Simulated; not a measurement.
Runs of the program on MgTe. Symmetry: Fm-3m, No. 225, cubic system. Conventional cell: a = 5.945 Å, b = 5.945 Å, c = 5.945 Å, α = 90.00°, β = 90.00°, γ = 90.00°. Around Te (site symmetry m-3m) lie 6 Mg at 2.97 Å. Around Mg (site symmetry m-3m) lie 6 Te at 2.97 Å. The cell comes from a database or a generator and needn't be the stable form of this composition.

```csv
task,level,spin,cell,k mesh,smearing,points for each segment of the path,gap on the mesh (eV),pressure (GPa)
single point,PBE,off,as given,8 × 8 × 8,gaussian 0.012 eV,-,0.46,0.7
relaxation of cell and atoms,BLYP,off,relaxed,8 × 8 × 8,fermi-dirac 0.05 eV,-,0.46,0.0
single point,PBE,off,as given,8 × 8 × 8,gaussian 0.015 eV,-,0.46,0.7
single point,PBE,off,as given,8 × 8 × 8,gaussian 0.016 eV,-,0.46,0.7
single point,PBE,off,as given,8 × 8 × 8,gaussian 0.014 eV,-,0.46,0.7
single point,PBE,off,as given,8 × 8 × 8,gaussian 0.019 eV,-,0.46,0.7
band structure,PBEsol,"SOC, no magnetisation",as given,6 × 6 × 6,fermi-dirac 0.05 eV,14,(a),-0.8
single point,PBE,off,as given,8 × 8 × 8,gaussian 0.021 eV,-,0.46,0.7
```

Alike in all rows: potentials or basis built-in PAW; cutoff (eV) 420.

Estimate the missing entries.

(a) 0.15.

Caveats: spin-orbit coupling is left out, which moves the levels of the heavy elements (some runs); the PAW data sets come from PBE, with cores solved anew for the run's functional, which leaves a small shift of forces and pressure (some runs); the plane-wave basis is chosen anew once the cell has moved, so the energies of steps on either side of that aren't comparable (some runs).

A k mesh can miss the band edges, and rows without SOC leave out spin-orbit coupling on Te.

Wall time of the runs with 2 atoms in the input: PBE single point (6 runs), 0.78 to 1.1 s each; BLYP cell relaxation, 3.9 s; PBEsol band structure with spin-orbit coupling, 23 s. They ran on 2 threads of Arm Neoverse V2. Launch command: `dft run input.yaml --threads 2 --pin off --max-ram 5632MiB --backend cpu --events-out ev --progress --plain --runs-dir out`. The times give a sense of scale, and aren't a controlled comparison. The hosts were shared, and the program was a development build.
